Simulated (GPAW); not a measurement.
Crystal: B2W.

```xyz
3
Lattice="3.0200 0.0000 0.0000 -1.5100 2.6154 0.0000 0.0000 0.0000 3.0500" Properties=species:S:1:pos:R:3 pbc="T T T"
W     0.0000    0.0000    0.0000
B     1.5100    0.8718    1.5250
B     0.0000    1.7436    1.5250
```

| Item | Value |
| --- | --- |
| Program | GPAW 26.7.0 |
| Task | relaxation of cell and atoms |
| Functional | PBEsol |
| Potentials or basis | PAW data sets generated in the run's folder for this functional |
| Cutoff | 800 eV |
| Basis | pw |
| k mesh | 7 × 7 × 6 |
| Occupations | fermi-dirac, width 0.05 eV |
| Spin | no spin polarisation |

At the start: pressure 28.7 GPa; volume 8.03 Å³/atom.

Q: Where does the relaxation end?

A: Over 8 steps the energy falls by 64.3 meV/atom and the volume is 8.65 Å³/atom (+7.7 %); space group P6/mmm (No. 191, to 0.05 Å).

The path:
| step | energy change (eV) | largest force (eV/Å) | pressure (GPa) | volume (Å³) |
| --- | --- | --- | --- | --- |
| 1 | 0.0000 | 0.0000 | 28.69 | 24.09 |
| 2 | -0.0822 | 0.0000 | 19.57 | 24.59 |
| 3 | -0.1742 | 0.0000 | 0.28 | 25.85 |
| 4 | -0.1776 | 0.0000 | -1.28 | 25.97 |
| 5 | -0.1838 | 0.0000 | -2.87 | 26.11 |
| 6 | -0.1897 | 0.0000 | -2.75 | 26.12 |
| 7 | -0.1927 | 0.0000 | -1.21 | 26.01 |
| 8 | -0.1930 | 0.0000 | -0.23 | 25.94 |

Final structure:
```yaml
crystal:
  lattice:
    - [3.03617, 0.00000, 0.00000]
    - [-1.51808, 2.62940, 0.00000]
    - [0.00000, 0.00000, 3.24990]
  atoms:
    - { symbol: W, position: [0.00000, 0.00000, 0.00000] }
    - { symbol: B, position: [0.66667, 0.33333, 0.50000] }
    - { symbol: B, position: [0.33333, 0.66667, 0.50000] }
```

Caveat: the real-space grid changes only in steps as the cell moves.

Cost: the PBEsol cell relaxation behind this (3 atoms in its input) took 1.7 min of wall time on one thread of Arm Neoverse V2. The host was shared with other jobs.
